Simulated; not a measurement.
Input and command of a calculation (plane waves; scalar-relativistic PAW potentials unless the input names others):

```yaml
crystal:
  lattice:
    - [2.5843699392, 1.4920866801, 4.5528274435]
    - [-2.5843699392, 1.4920866801, 4.5528274435]
    - [0.0, -2.9841733602, 4.5528274435]
  atoms:
    - { symbol: Li, position: [0.25, 0.25, 0.25] }
    - { symbol: Li, position: [0.75, 0.75, 0.75] }
    - { symbol: Nb, position: [0.0, 0.0, 0.0] }
    - { symbol: Nb, position: [0.5, 0.5, 0.5] }
    - { symbol: O, position: [0.1251595145, 0.3748404855, 0.75] }
    - { symbol: O, position: [0.75, 0.1251595145, 0.3748404855] }
    - { symbol: O, position: [0.3748404855, 0.75, 0.1251595145] }
    - { symbol: O, position: [0.25, 0.8748404855, 0.6251595145] }
    - { symbol: O, position: [0.8748404855, 0.6251595145, 0.25] }
    - { symbol: O, position: [0.6251595145, 0.25, 0.8748404855] }
basis:
  ecutwfc: 420
kpoints:
  mp_grid: { grid: [6, 6, 6] }
hamiltonian:
  xc: pbe
scf:
  occupations: { method: gaussian, width: 0.02 }
  convergence: { dr2_threshold: 1.0e-20 }
  max_iter: 60
output:
  forces: true
  eigenvalues: true
  stress: true
```

```bash
dft run input.yaml --threads 2 --pin off --max-ram 5120MiB --backend cpu --events-out ev --progress --plain --runs-dir out
```

Abridged log:
```
Basis set: ecut = 420 eV, 2061 PW (Γ), exchange–correlation on 80×80×80 points (8 copies of the dense FFT grid, shifted against one another)
Bands: 44, of which v1, the nominal top of the filled ones, is band 34 counted from 1 (33 counted from 0)
Symmetry: 12 space group operations
k-points: 32 of 216
SCF iter   1: F=—  HF=-12929.132950 eV  |F-HF|=—  |Δ(HF+E_count)|=         —  Δρ=1.40e-3  dr2=7.01e-4  ethr=1.77e-3  ⟨swp⟩=6.3  Hψ=5699  notcnv=0  defer=2
SCF iter   2: F=—  HF=-12929.134015 eV  |F-HF|=—  |Δ(HF+E_count)|=   1.07e-3  Δρ=7.58e-4  dr2=2.44e-4  ethr=1.03e-6  ⟨swp⟩=2.1  Hψ=2785  notcnv=0  defer=64
SCF iter   3: F=—  HF=-12929.134461 eV  |F-HF|=—  |Δ(HF+E_count)|=   4.46e-4  Δρ=9.83e-5  dr2=9.97e-6  ethr=3.58e-7  ⟨swp⟩=2.0  Hψ=2228  notcnv=0  defer=34
automatic band count: iteration 3 solves 43 bands in place of 44: the levels show a gap, and the empty bands left out lie too high to hold charge; the band table lists the bands solved (type scf.n_extra_bands for more)
SCF iter   4: F=—  HF=-12929.134465 eV  |F-HF|=—  |Δ(HF+E_count)|=   3.02e-6  Δρ=4.52e-5  dr2=2.59e-6  ethr=1.47e-8  ⟨swp⟩=3.0  Hψ=2261  notcnv=0  defer=34
SCF iter   5: F=—  HF=-12929.134467 eV  |F-HF|=—  |Δ(HF+E_count)|=   2.30e-6  Δρ=1.00e-5  dr2=9.37e-8  ethr=3.81e-9  ⟨swp⟩=2.3  Hψ=2013  notcnv=0  defer=34
SCF iter   6: F=—  HF=-12929.134467 eV  |F-HF|=—  |Δ(HF+E_count)|=   6.71e-8  Δρ=3.52e-6  dr2=7.76e-9  ethr=1.38e-10  ⟨swp⟩=2.0  Hψ=2021  notcnv=0  defer=34
SCF iter   7: F=—  HF=-12929.134467 eV  |F-HF|=—  |Δ(HF+E_count)|=   1.12e-8  Δρ=7.40e-7  dr2=4.35e-10  ethr=1.14e-11  ⟨swp⟩=2.0  Hψ=2040  notcnv=0  defer=34
SCF iter   8: F=—  HF=-12929.134467 eV  |F-HF|=—  |Δ(HF+E_count)|=  7.97e-10  Δρ=1.27e-7  dr2=1.66e-11  ethr=6.40e-13 (applied; sched 1.00e-12)  ⟨swp⟩=2.0  Hψ=2035  notcnv=0  defer=60
SCF iter   9: F=—  HF=-12929.134467 eV  |F-HF|=—  |Δ(HF+E_count)|=  1.64e-11  Δρ=2.31e-8  dr2=5.06e-13  ethr=2.44e-14 (applied; sched 1.00e-12)  ⟨swp⟩=2.9  Hψ=2732  notcnv=0  defer=84
SCF iter  10: F=—  HF=-12929.134467 eV  |F-HF|=—  |Δ(HF+E_count)|=    0.00e0  Δρ=4.07e-9  dr2=2.74e-14  ethr=7.45e-16 (applied; sched 1.00e-12)  ⟨swp⟩=2.0  Hψ=2312  notcnv=0  defer=84
SCF iter  11: F=—  HF=-12929.134467 eV  |F-HF|=—  |Δ(HF+E_count)|=  1.82e-12  Δρ=1.22e-9  dr2=2.05e-15  ethr=4.04e-17 (applied; sched 1.00e-12)  ⟨swp⟩=2.1  Hψ=2192  notcnv=0  defer=84
SCF iter  12: F=—  HF=-12929.134467 eV  |F-HF|=—  |Δ(HF+E_count)|=    0.00e0  Δρ=1.89e-10  dr2=2.66e-17  ethr=3.01e-18 (applied; sched 1.00e-12)  ⟨swp⟩=2.0  Hψ=2289  notcnv=0  defer=84
SCF iter  13: F=—  HF=-12929.134467 eV  |F-HF|=—  |Δ(HF+E_count)|=  1.82e-12  Δρ=3.49e-11  dr2=8.81e-19  ethr=9.19e-19 (applied; sched 1.00e-12)  ⟨swp⟩=1.0  Hψ=1292  notcnv=0  defer=84
SCF iter  14: F=—  HF=-12929.134467 eV  |F-HF|=—  |Δ(HF+E_count)|=  1.82e-12  Δρ=1.07e-11  dr2=1.04e-19  ethr=9.19e-19 (applied; sched 1.00e-12)  ⟨swp⟩=1.0  Hψ=1292  notcnv=0  defer=84
SCF iter  15: F=—  HF=-12929.134467 eV  |F-HF|=—  |Δ(HF+E_count)|=  1.82e-12  Δρ=5.44e-12  dr2=3.01e-20  ethr=9.19e-19 (applied; sched 1.00e-12)  ⟨swp⟩=1.0  Hψ=1292  notcnv=0  defer=84
SCF iter  16: F=-12929.134467 eV  HF=-12929.134467 eV  |F-HF|=0.00e0  |Δ(HF+E_count)|=    0.00e0  Δρ=2.55e-12  dr2=6.06e-21  ethr=1.00e-12  ⟨swp⟩=4.6  Hψ=2156  notcnv=0
SCF 1 converged in 16 iterations: F = -12929.134467 eV  dr2 = 6.06e-21
SCF converged after 16 iterations
Free energy (F): -12929.134467 eV
Harris-Foulkes:  -12929.134467 eV  (|F-HF|=0.00e0)
Internal energy: -12929.134467 eV  (E = F + TS)
E sigma→0 (E₀):  -12929.134467 eV
Fermi energy:    8.835635 eV
--- Forces (eV/Å), atoms counted from 1 ---
  atom   1  Li     0.00000000     0.00000000     0.00000000
  atom   2  Li     0.00000000     0.00000000     0.00000000
  atom   3  Nb     0.00000000     0.00000000     0.00000000
  atom   4  Nb     0.00000000     0.00000000     0.00000000
  atom   5  O     -0.00053689     0.00000000     0.00000000
  atom   6  O      0.00026844    -0.00046496     0.00000000
  atom   7  O      0.00026844     0.00046496     0.00000000
  atom   8  O     -0.00026844     0.00046496     0.00000000
  atom   9  O      0.00053689     0.00000000     0.00000000
  atom  10  O     -0.00026844    -0.00046496     0.00000000
--- Stress (GPa, compression-positive) ---
        4.833089       0.000000       0.000000
        0.000000       4.833089       0.000000
        0.000000       0.000000       4.840551
  P = ⅓ Tr σ = 4.8356 GPa (48.356 kbar)
```

One setting here is needlessly strict: a threshold far tighter than needed (scf.convergence.dr2_threshold: not typed → 1e-20). It leaves the result as it was and can only cost iterations: the run converged in 16 SCF iterations with an energy at zero smearing within 0.01 meV/atom of the reference's, pressure 4.84 GPa, largest force 0.001 eV/Å, gap on the mesh 2.61 eV. A reference run on usual settings, whose relaxation ended at this geometry, converged, and the end of its own relaxation has pressure 4.84 GPa, largest force 0.001 eV/Å, gap on the mesh 2.61 eV (its cell was held, or driven to that pressure on purpose).

Time: 12 s on 2 threads of Arm Neoverse N1, with other jobs on the host, peak memory 0.44 GiB.